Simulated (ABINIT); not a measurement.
Runs of ABINIT 10.8.3 (patched build) on PbO (Litharge). Symmetry: P4/nmm, No. 129, tetragonal system. Conventional cell: a = 3.990 Å, b = 3.990 Å, c = 5.010 Å, α = 90.00°, β = 90.00°, γ = 90.00°. Pb (site symmetry 4mm) is surrounded by 4 O at 2.33 Å. O (site symmetry -4m2) is surrounded by 4 Pb at 2.33 Å. 

```csv
level,dispersion computed by,gap on the mesh (eV),pressure (GPa),relaxed volume (Å³/atom),largest force (eV/Å)
PBE+D3(BJ),simple-dftd3 1.7.0,1.29,0.0,20.40,0.01
PBE,-,1.82,0.0,(c),-
PBE+D4,dftd4 4.3.1,1.26,0.1,20.19,0.01
PBE+D3,simple-dftd3 1.7.0,(a),0.0,(b),-
```

Alike in all rows: task relaxation of cell and atoms; potentials or basis unnamed-code PAW PBE default generated set, frozen core; no spin polarisation; cell relaxed; k mesh 4 × 4 × 3; cutoff (eV) 435; smearing fermi-dirac 0.05 eV.

Problem. Fill in the values left out.

Solution. (a) 1.41; (b) 20.97; (c) 23.20.

Caveats: spin-orbit coupling is left out, which as a rule narrows the gap of such compounds by several tenths of an eV; an odd mesh through Γ misses points on the zone boundary, where band edges often lie; the atomic spheres overlap (some runs); the volume moved by over 15 % (some runs).

A k mesh can miss the band edges, and the runs leave out spin-orbit coupling on Pb.

Wall-clock times with 4 atoms in the input: PBE+D3(BJ) cell relaxation, 3.1 min; PBE+D4 cell relaxation, 7.1 min; PBE cell relaxation, 7.2 min; PBE+D3 cell relaxation, 7.3 min. They ran on one thread of AMD EPYC 9R45 (Zen 5). Each time covers all that its run computed. The hosts were shared, so the times are rough.
